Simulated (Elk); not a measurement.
# Ge (Cmcm) in Elk: notebook

One crystal, Ge, is run at these levels: PBEsol, LDA; tasks: band structure.

Everything below comes from runs of Elk 11.2.3 (patched build). Logs are shortened: lines on timing, memory, paths and dates and some standing lists are left out, and cuts for length are marked.

## Step 1: The structure

It takes space group Cmcm (No. 63, orthorhombic). Conventional cell: a = 2.976 Å, b = 5.189 Å, c = 4.728 Å, α = 90.00°, β = 90.00°, γ = 90.00°. Around Ge (site symmetry m2m) lie 12 Ge at 2.92 to 2.99 Å.

This isn't the form of Ge at room conditions, which is diamond.

## Step 2: Band structure, PBEsol

elk.in

```
tasks
  0
  21

xctype
  22

rgkmax
  8.0

gmaxvr
  14.0

lmaxapw
  10

lmaxo
  10

nrmtscf
  1.5

nempty
  8

epspot
  1e-06

epsengy
  1e-05

maxscl
  120

stype
  3

swidth
  0.001837466

tforce
  .true.

plot1d
  12 80
  0.0 0.0 0.0
  0.3322253894 0.3322253894 0.0
  0.0 0.5 0.0
  0.0 0.5 0.5
  0.3322253894 0.3322253894 0.5
  0.0 0.0 0.5
  0.0 0.0 0.0
  -0.5 0.5 0.0
  -0.3322253894 0.6677746106 0.0
  -0.3322253894 0.6677746106 0.5
  -0.5 0.5 0.5
  -0.5 0.5 0.0

sppath
  './'

avec
  2.81201248720 -4.90325274131 0.00000000000
  2.81201248720 4.90325274131 0.00000000000
  0.00000000000 0.00000000000 8.93386127103

atoms
  1
  'Ge.in'
  2
  0.3334466300 0.6665533700 0.2500000000   0.000 0.000 0.000
  0.6665533700 0.3334466300 0.7500000000   0.000 0.000 0.000

ngridk
  10 10 6
```

Ge.in

```
 'Ge'                                       : spsymb
 'germanium'                                : spname
  -32.0000                                  : spzn
   132414.6196                              : spmass
  0.353553E-06    2.4000    46.1060    500    : rminsp, rmt, rmaxsp, nrmt
  12                                        : nstsp
   1   0   1   2.00000  T                   : nsp, lsp, ksp, occsp, spcore
   2   0   1   2.00000  T
   2   1   1   2.00000  T
   2   1   2   4.00000  T
   3   0   1   2.00000  T
   3   1   1   2.00000  T
   3   1   2   4.00000  T
   3   2   2   4.00000  F
   3   2   3   6.00000  F
   4   0   1   2.00000  F
   4   1   1   1.00000  F
   4   1   2   1.00000  F
   1                                        : apword
    0.1500   0  F                           : apwe0, apwdm, apwve
   0                                        : nlx
   5                                        : nlorb
   0   2                                    : lorbl, lorbord
    0.1500   0  F                           : lorbe0, lorbdm, lorbve
    0.1500   1  F
   1   2                                    : lorbl, lorbord
    0.1500   0  F                           : lorbe0, lorbdm, lorbve
    0.1500   1  F
   2   2                                    : lorbl, lorbord
    0.1500   0  F                           : lorbe0, lorbdm, lorbve
    0.1500   1  F
   2   2                                    : lorbl, lorbord
    0.1500   0  F                           : lorbe0, lorbdm, lorbve
   -1.0759   0  T
   0   2                                    : lorbl, lorbord
    0.1500   0  F                           : lorbe0, lorbdm, lorbve
   -0.4380   0  T
```

Potentials or basis: APW+lo.

Run with:

```console
$ OMP_NUM_THREADS=2 elk
```

INFO.OUT:

```text
┌─────────────────────────┐
│ Elk code version 11.2.3 │
└─────────────────────────┘

All units are atomic (Hartree, Bohr, etc.)

┌─────────────────────────────────────────────────┐
│ Ground-state run starting from atomic densities │
└─────────────────────────────────────────────────┘

Lattice vectors :
   2.812012487      -4.903252741       0.000000000
   2.812012487       4.903252741       0.000000000
   0.000000000       0.000000000       8.933861271

Reciprocal lattice vectors :
   1.117204375     -0.6407160347       0.000000000
   1.117204375      0.6407160347      -0.000000000
  -0.000000000       0.000000000      0.7033000756

Unit cell volume      :    246.3603002
Brillouin zone volume :    1.006859519

Muffin-tin inner radius fraction :   0.1000000000E-01

Nuclei treated as point charges

Species : 1 (Ge)
 parameters loaded from : Ge.in
 name : germanium
 nuclear charge    :   -32.00000000
 electronic charge :    32.00000000
 atomic mass :    132414.6196
 muffin-tin radius :    2.400000000
 number of radial points in muffin-tin :    749
 inner part over the whole radius :   0.9887373206E-02
 number on inner part of muffin-tin    :    535
 approximate nuclear radius :   0.7637961215E-04
 number of mesh points to nuclear radius :    269
 atomic positions (lattice), magnetic fields (Cartesian) :
  1 :   0.33344663  0.16655337  0.25000000    0.00000000  0.00000000  0.00000000
  2 :  -0.33344663 -0.16655337 -0.25000000    0.00000000  0.00000000  0.00000000

Total number of atoms per unit cell :    2
Total muffin-tin volume :    115.8116716
 ratio of muffin-tin to unit cell volume :   0.4700906416

Spin treatment :
 spin-unpolarised

Number of Bravais lattice symmetries :    8
Number of crystal symmetries         :    8
Crystal has inversion symmetry
Real symmetric eigensolver will be used

k-point grid :     10    10     6
k-point offset :    0.000000000       0.000000000       0.000000000
k-point set is reduced with full crystal symmetry group
Total number of k-points :      124

Muffin-tin radius times maximum |G+k| :    8.000000000
 using average radius
Maximum |G+k| for APW functions       :    3.333333333
Maximum (1/2)|G+k|²                   :    5.555555556
Maximum |G| for potential and density :    14.00000000
Constant for pseudocharge density :    8
 order of it for each species :   15
 order of it for pair densities of each species (exact exchange by exxq0 0: 19) :   13
Radial integration step length :    1

G-vector grid sizes :     27    27    40
Number of G-vectors :    11447

Maximum angular momentum used for
 APW functions            :   10
 outer part of muffin-tin :   10
 inner part of muffin-tin :    2

Total nuclear charge    :   -64.00000000
Total core charge       :    36.00000000
Total valence charge    :    28.00000000
Total excess charge     :    0.000000000
Total electronic charge :    64.00000000

Effective Wigner radius, rₛ :   0.9722263343

Number of empty states         :     16
Total number of valence states :     31
Total number of core states    :     36

Third-order local-orbitals added for an l without core states : T
Total number of local-orbitals :     40

Exchange-correlation functional :     22     0     0
 PBEsol, Phys. Rev. Lett. 100, 136406 (2008)
 gradient requirement :    1
 generalised gradient approximation (GGA)

Smearing type :    3
[... 16 lines left out ...]

Energies :
 Fermi                       :     0.16036714657419
 sum of occupied eigenvalues :     -2416.4299480251
 electron kinetic            :      4281.8808981098
 core electron kinetic       :      3968.7327083552
 Coulomb                     :     -8321.0920507440
 Coulomb potential           :     -6489.2970972919
 nuclear-nuclear             :     -594.30830271522
 electron-nuclear            :     -8977.6322250023
 Madelung                    :     -5076.4435020981
 xc potential                :     -209.01374884295
 exchange                    :     -152.73954912000
 correlation                 :     -3.5815785611543
 electron entropic           :    -0.32261767673259E-03
 total energy                :     -4195.5326029330

Density of states at Fermi energy :    31.49749674
 (states/Hartree/unit cell)

Estimated indirect band gap :   0.5785604907E-03
 from k-point 56 to k-point 110
Estimated direct band gap   :   0.2398501287E-01
 at k-point 56

Charges :
 core                        :    36.00000000
 valence                     :    28.00000000
 interstitial                :    3.238860100
 muffin-tins (core leakage)
  species : 1 (Ge)
   atom 1                    :    30.38056995     (  0.3468293453E-03)
   atom 2                    :    30.38056995     (  0.3468293453E-03)
 total in muffin-tins        :    60.76113990
 total calculated charge     :    63.99930720
 total charge                :    64.00000000
 error                       :   0.6927988504E-03

┌─────────────────┐
│ Loop number : 2 │
└─────────────────┘

Energies :
 Fermi                       :     0.16134254924973
 sum of occupied eigenvalues :     -2416.3914336922
 electron kinetic            :      4281.6598276400
 core electron kinetic       :      3968.5871464816
 Coulomb                     :     -8321.1190775894
 Coulomb potential           :     -6489.2890850978
 nuclear-nuclear             :     -594.30830271522
 electron-nuclear            :     -8977.6936930010
 Madelung                    :     -5076.4745350405
 xc potential                :     -208.76217623440
 exchange                    :     -152.74141071995
 correlation                 :     -3.5815924417119
 electron entropic           :    -0.32245979072820E-03
 total energy                :     -4195.7825755709

Density of states at Fermi energy :    31.48097965
 (states/Hartree/unit cell)

Estimated indirect band gap :   0.5837539037E-03
 from k-point 56 to k-point 110
Estimated direct band gap   :   0.2398739667E-01
 at k-point 56

Charges :
 core                        :    36.00000000
 valence                     :    28.00000000
 interstitial                :    3.238292923
 muffin-tins (core leakage)
  species : 1 (Ge)
   atom 1                    :    30.38085354     (  0.3466419043E-03)
   atom 2                    :    30.38085354     (  0.3466419043E-03)
 total in muffin-tins        :    60.76170708
 total calculated charge     :    63.99930758
 total charge                :    64.00000000
 error                       :   0.6924237241E-03

RMS change in Kohn-Sham potential (target) :   0.9595225100E-01 (  0.1000000000E-05)
Absolute change in total energy (target)   :   0.2499726379     (  0.1000000000E-04)

[... 12 loops left out; their totals and residuals stand in TOTENERGY.OUT and RMSDVS.OUT ...]

┌──────────────────┐
│ Loop number : 15 │
└──────────────────┘

Energies :
 Fermi                       :     0.27310130543453
 sum of occupied eigenvalues :     -2410.4924953354
 electron kinetic            :      4283.3266826012
 core electron kinetic       :      3968.7459732299
 Coulomb                     :     -8322.0494333192
 Coulomb potential           :     -6488.6650839718
 nuclear-nuclear             :     -594.30830271522
 electron-nuclear            :     -8980.1564101620
 Madelung                    :     -5077.7168913333
 xc potential                :     -205.15409396486
 exchange                    :     -152.82006355424
 correlation                 :     -3.5818856820522
 electron entropic           :    -0.31104019651538E-03
 total energy                :     -4195.1250109944

Density of states at Fermi energy :    30.32311062
 (states/Hartree/unit cell)

Estimated indirect band gap :   0.9455935986E-03
 from k-point 56 to k-point 110
Estimated direct band gap   :   0.2429613231E-01
 at k-point 56

Charges :
 core                        :    36.00000000
 valence                     :    28.00000000
 interstitial                :    3.195076410
 muffin-tins (core leakage)
  species : 1 (Ge)
   atom 1                    :    30.40246180     (  0.3350206748E-03)
   atom 2                    :    30.40246180     (  0.3350206748E-03)
 total in muffin-tins        :    60.80492359
 total calculated charge     :    63.99933085
 total charge                :    64.00000000
 error                       :   0.6691460851E-03

RMS change in Kohn-Sham potential (target) :   0.2551845271E-08 (  0.1000000000E-05)
Absolute change in total energy (target)   :   0.4384382009E-05 (  0.1000000000E-04)

Convergence targets achieved

┌──────────────────┐
│ Loop number : 16 │
└──────────────────┘

Energies :
 Fermi                       :     0.27310130151150
 sum of occupied eigenvalues :     -2410.4924954434
 electron kinetic            :      4283.3266825352
 core electron kinetic       :      3968.7459732231
 Coulomb                     :     -8322.0494333496
 Coulomb potential           :     -6488.6650840344
 nuclear-nuclear             :     -594.30830271522
 electron-nuclear            :     -8980.1564101808
 Madelung                    :     -5077.7168913324
 xc potential                :     -205.15409394421
 exchange                    :     -152.82006355386
 correlation                 :     -3.5818856820512
 electron entropic           :    -0.31104019724491E-03
 total energy                :     -4195.1250110904

Density of states at Fermi energy :    30.32311072
 (states/Hartree/unit cell)

Estimated indirect band gap :   0.9455936688E-03
 from k-point 56 to k-point 110
Estimated direct band gap   :   0.2429613210E-01
 at k-point 56

Charges :
 core                        :    36.00000000
 valence                     :    28.00000000
 interstitial                :    3.195076411
 muffin-tins (core leakage)
  species : 1 (Ge)
   atom 1                    :    30.40246179     (  0.3350206766E-03)
   atom 2                    :    30.40246179     (  0.3350206766E-03)
 total in muffin-tins        :    60.80492359
 total calculated charge     :    63.99933085
 total charge                :    64.00000000
 error                       :   0.6691460887E-03

┌──────────────────────────────┐
│ Self-consistent loop stopped │
└──────────────────────────────┘

Warning : core states of species 1 leak from the muffin-tin :   0.3350206766E-03

Wrote STATE.OUT

Warning : forces can be off the total's slope at a low rgkmax or by a GGA

Forces :
 species :    1 (Ge)
  atom :    1
   Hellmann-Feynman          :    -0.00000000   -0.00401333    0.00000000
   IBS                       :     0.00000000    0.00399774    0.00000000
   total force               :    -0.00000000   -0.00001559    0.00000000
   total magnitude           :     0.00001559
  atom :    2
   Hellmann-Feynman          :     0.00000000    0.00401333    0.00000000
   IBS                       :    -0.00000000   -0.00399774    0.00000000
   total force               :     0.00000000    0.00001559    0.00000000
   total magnitude           :     0.00001559
```

It took 59 s on 2 threads of Arm Neoverse V2, shared host; peak memory 0.12 GiB.

What came out:

```yaml
Free_energy: -114155.1670 eV
Band_gap_along_the_path: none (metal or under the smearing width)
Density_of_states_at_the_Fermi_level: 1.11 states/eV per cell
```

Levels at the corners of the path, in eV from the Fermi level:
```csv
point,band 12,band 13,band 14,band 15,band 16,band 17
Γ,-7.46,-5.52,6.64,6.75,8.71,8.83
X,-6.70,-4.05,0.00,0.02,1.00,1.01
S,-7.09,-2.25,-1.25,-0.87,1.44,2.46
R,-6.97,-4.92,-4.92,4.12,4.12,5.10
A,-5.86,-3.63,-3.63,-2.37,-2.37,6.76
Z,-11.68,1.89,1.89,7.78,7.78,7.90
Γ,-7.46,-5.52,6.64,6.75,8.71,8.83
Y,-7.14,-2.29,-1.27,-0.94,1.41,2.61
X1,-6.70,-4.05,0.00,0.02,1.00,1.01
A1,-5.86,-3.63,-3.63,-2.37,-2.37,6.76
T,-7.05,-4.95,-4.95,4.28,4.28,5.12
Y,-7.14,-2.29,-1.27,-0.94,1.41,2.61
```

Caveat: some core charge leaks from the spheres.

## Step 3: Band structure, LDA

Edit elk.in of step 2 so:

```diff
@@ -5,3 +5,3 @@
 xctype
-  22
+  3
```

Ge.in is that of step 2.

Potentials or basis: APW+lo.

Run with:

```console
$ OMP_NUM_THREADS=2 elk
```

Wall time 63 s (2 threads of Arm Neoverse V2, shared host); peak memory 0.12 GiB.

The run converged. Its results:

- Free energy: -114079.7314 eV
- Band gap along the path: none (metal or under the smearing width)
- Density of states at the Fermi level: 1.09 states/eV per cell

Levels at the corners of the path, in eV from the Fermi level:
```tsv
point	band 12	band 13	band 14	band 15	band 16	band 17
Γ	-7.53	-5.48	6.54	6.65	8.61	8.72
X	-6.77	-4.00	-0.04	-0.02	1.00	1.01
S	-7.11	-2.33	-1.27	-0.86	1.49	2.42
R	-7.05	-4.88	-4.88	4.07	4.07	5.02
A	-5.97	-3.59	-3.59	-2.33	-2.33	6.67
Z	-11.69	1.86	1.86	7.67	7.67	7.78
Γ	-7.53	-5.48	6.54	6.65	8.61	8.72
Y	-7.15	-2.37	-1.29	-0.92	1.45	2.57
X1	-6.77	-4.00	-0.04	-0.02	1.00	1.01
A1	-5.97	-3.59	-3.59	-2.33	-2.33	6.67
T	-7.12	-4.91	-4.91	4.23	4.23	5.04
Y	-7.15	-2.37	-1.29	-0.92	1.45	2.57
```

Caveat: some core charge leaks from the spheres.
